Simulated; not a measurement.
Level of theory: DFT PBE, scalar-relativistic, plane waves, PAW. Settings: cutoff 420 eV, Γ-centred meshes spaced at most about 0.3 Å⁻¹ (2π included), Gaussian smearing. No spin polarisation.

These are static total energies at zero pressure.

Two forms of HgO were relaxed alike.

A.

Space group P3_121 (No. 152). a = 3.808 Å, b = 3.808 Å, c = 9.015 Å, α = 90.00°, β = 90.00°, γ = 120.00°
| atom | site | symmetry | x | y | z |
| --- | --- | --- | --- | --- | --- |
| Hg | 3b | .2. | 0.2076 | 0.2076 | 0.5000 |
| O | 3a | .2. | 0.5855 | 0.5855 | 0.0000 |

B.

Space group Cmme (No. 67). a = 6.594 Å, b = 8.413 Å, c = 3.662 Å, α = 90.00°, β = 90.00°, γ = 90.00°
```tsv
atom	site	symmetry	x	y	z
Hg	4e	.2/m.	0.2500	0.7500	0.0000
O	4g	mm2	0.5000	0.7500	0.6861
```

Question: Which is lower in energy, and by how much?

Answer: A is lower, by 40 meV/atom. A has space group P3_121 (No. 152), 18.9 Å³/atom and a gap of 1.62 eV on its mesh; B has space group Cmme (No. 67), 25.4 Å³/atom and a gap of 1.73 eV. Counting O atoms around Hg (those within 1.25 times the shortest such distance or 1.15 times the sum of covalent radii), A and B both have Hg 2. Origin: A, reached from a Materials Project cell, among other starts; B, invented. Shaken at random and relaxed again, B came back. The lowest form computed isn't among them: it has space group Pnma (No. 62), 18.7 Å³/atom, is reached from a Materials Project cell and lies under 1 meV/atom below the best shown. Checks on B: unstable against strain.

Weakly bound directions are ill-defined at this level, which has no dispersion term (P3_121, Cmme), and this can change margins and order among such cells. Spin–orbit coupling, which can matter for Hg, is left out. Kohn–Sham gaps at this level usually fall short of measured ones. The missing spin–orbit coupling can work the other way here. Cells without such a test can be saddle points. Some types were kept out of the candidates beforehand, so the set may lack a known form.
